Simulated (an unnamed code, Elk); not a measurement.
**Core-level binding energy of Br in MgBr$_{2}$**

```
CELL_PARAMETERS angstrom
3.81000 0.00000 0.00000
-1.90500 3.29956 0.00000
0.00000 0.00000 6.26000
ATOMIC_POSITIONS crystal
Mg 0.00000 0.00000 0.00000
Br 0.33333 0.66667 0.25000
Br 0.66667 0.33333 0.75000
```

The cell is entry 9009107 of the Crystallography Open Database, unrelaxed; the entry departs somewhat from later or room-temperature determinations.

Computed with Elk 11.2.3 (with local patches); functional PBEsol, scalar-relativistic. Settings: a Γ-centred 6×6×4 k mesh, Fermi–Dirac smearing of 0.027 eV, R·Kmax = 7, lmax = 8, sphere radii Mg 2.31, Br 2.52 bohr, no spin polarisation. Methods: all-electron APW+lo with Dirac cores.

Elk's basis wasn't converged run by run; on seven test crystals its gaps without spin–orbit coupling lay within 0.04 eV of a second all-electron code.

Part or all of an electron is taken from a core state of atom 2 (Br) and put into the lowest empty bands, so the cell stays neutral. The hole repeats at 3.8 Å and is shared by both spins, which makes its energy higher than that of a spin-polarised hole, most of all for deep s shells.

```tsv
hole	ground-state level below the valence top (eV)	ΔE per electron (eV)	level below the new Fermi level (eV)	valence charge drawn into the sphere (e)
0.25 in 3d5/2	58.71	65.44	67.48	0.206
0.50 in 3d5/2	58.71	?	71.14	0.407
1.00 in 3d5/2	58.71	71.11	78.81	0.793
1.00 in 3d3/2	59.80	72.25	80.01	0.793
```

Problem. What belongs in the row "0.50 in 3d5/2", column "ΔE per electron (eV)"?

Solution. 67.34.

Problem. What spin–orbit splitting do the two whole holes give?

Solution. 1.14 eV, against 1.09 eV between the ground-state levels.

Problem. What does the unnamed code give on PAW files with a hole dataset, in the same cell and mesh (cutoff 420 eV, files made under PBE, valence without spin)?

Solution. 3p 177.89 eV, 2p 1559.72 eV, 3d 71.08 eV. For p, d and f shells these are weighted means of the spin–orbit lines, which lie above the line of higher j. The two programs treat the hole's spin and the core's relativity in different ways, so their absolute values needn't agree.

Wall times with 3 atoms in the input: unnamed code (2 runs), 7.5 to 13 s each. They ran on one thread of Arm Neoverse V1. Each time covers all that its run computed. The hosts were shared, so the times are rough. The unnamed code was a development build.
